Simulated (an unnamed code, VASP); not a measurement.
Two plane-wave programs on MoSe2

```
Mo Se
1.0
     3.28800    0.00000    0.00000
    -1.64400    2.84749    0.00000
     0.00000    0.00000   12.90000
Mo Se
2 4
Direct
  0.66369 0.32846 0.75144
  0.34347 0.67658 0.25312
  0.65702 0.33153 0.37508
  0.34032 0.66087 0.87526
  0.65581 0.32242 0.12628
  0.34258 0.66218 0.62474
```

Change from the starting cell: atoms moved at random, drawn with an rms of 0.05 Å.

Alike in both runs: task single point; functional PBE; k mesh 9 × 9 × 2; occupations fermi-dirac, width 0.05 eV; no spin polarisation.

|  | VASP | unnamed code |
| --- | --- | --- |
| version | VASP 6.6.1 | unnamed code |
| potentials or method | VASP PAW PBE potentials, release 64 (Mo_sv, Se) | unnamed-code PAW |
| plane-wave cutoff (eV) | 520 | 420 |
| valence electrons in the cell | 52 | 92 |

```tsv
	VASP	unnamed code	unnamed code less VASP
gap on the k mesh at the Fermi level (eV)	0.84	0.85	+0.008
least direct gap on the mesh (eV)	1.35	1.35	+0.001
pressure (GPa)	8.7	8.4	-0.30
largest component of the traceless stress (GPa)	3.90	3.84	-0.067
rms of the force components (eV/Å)	0.784	0.768	-0.0162
```

Atom by atom the forces differ by 0.020 eV/Å (rms over components). The functional is the same, so the differences come from potentials, cutoffs and numerics. The two sets of potentials don't hold the same shells in valence.

Caveats: the cell's inner coordinates are idealised or old, which leaves forces on the atoms; an odd mesh through Γ misses points on the zone boundary, where band edges often lie (VASP); odd divisions of the mesh miss points on the zone boundary, where band edges often lie, so the gap on the mesh can be too wide (unnamed code).

Cost of the runs:

- unnamed code: 24 s of wall time on 2 threads of an Intel Xeon at 2.7 GHz, started by `dft run input.yaml --threads 2 --pin off --max-ram 5120MiB --backend cpu --events-out ev --progress --plain --runs-dir out`.

Each time is that of a single run on a host shared with other jobs, which can slow it. A time includes anything else that the run computed. The unnamed code was a development build. These times show the scale of the cost.
